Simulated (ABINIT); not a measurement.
Nb2O5:

```
Nb O
1.0
     3.09110   -2.62631    0.00000
     3.09110    2.62631    0.00000
    -2.80016    0.00000    5.13074
Nb O
2 5
Direct
  0.15030 0.22909 0.29506
  0.77091 0.84970 0.70494
  0.36268 0.79107 0.35373
  0.76211 0.88408 0.03605
  0.11592 0.23789 0.96395
  0.20893 0.63732 0.64627
  0.71714 0.28286 0.50000
```

The cell comes from a database or a generator and needn't be the stable form of this composition.

```yaml
Program: ABINIT 10.8.3 (patched build)
Task: single point
Functional: PBE
Potentials_or_basis: JTH PAW PBE v2.0
Cutoff: 626 eV
k_mesh: 7 × 7 × 5
Occupations: fermi-dirac, width 0.05 eV
Spin: no spin polarisation
```

On this cell: pressure -5.9 GPa; largest force 0.672 eV/Å; band gap on the k mesh 1.93 eV, indirect (least direct gap 2.42 eV).

The same run follows on a disturbed copy (atoms moved at random, drawn with an rms of 0.05 Å):

```
CELL_PARAMETERS angstrom
3.09110 -2.62631 0.00000
3.09110 2.62631 0.00000
-2.80016 0.00000 5.13074
ATOMIC_POSITIONS crystal
Nb 0.14808 0.22711 0.30113
Nb 0.78005 0.84879 0.71311
O 0.36001 0.80000 0.34246
O 0.76480 0.89422 0.04044
O 0.11235 0.23394 0.96140
O 0.20722 0.63827 0.65076
O 0.72255 0.29593 0.50544
```

**Question.** What does the disturbed cell give?

**Answer.** The energy moves by +12.6 meV/atom; pressure -3.0 GPa; largest force 1.263 eV/Å; band gap on the k mesh 1.92 eV, indirect (least direct gap 2.48 eV).

Forces on the atoms (eV/Å):
```
Nb   0.530  0.211 -0.632
Nb  -0.051  0.620 -0.293
O   -0.267 -0.429  1.157
O   -0.240  0.004 -0.268
O   -0.382 -0.083  0.727
O    0.678 -0.453 -0.409
O   -0.268  0.131 -0.282
```

Stress tensor (GPa, compression positive):
```
-0.74  0.21  1.76
 0.21 -1.02 -0.76
 1.76 -0.76 -7.34
```

Caveats: an odd mesh through Γ misses points on the zone boundary, where band edges often lie; the atomic spheres overlap.

Of two timed runs behind this (PBE single point; inputs of 7 atoms), the shorter needed 6.6 min of wall time and the longer 12 min, on one thread of Arm Neoverse V2. Launch command: `abinit run.abi > log 2>&1`. The hosts were shared with other jobs.
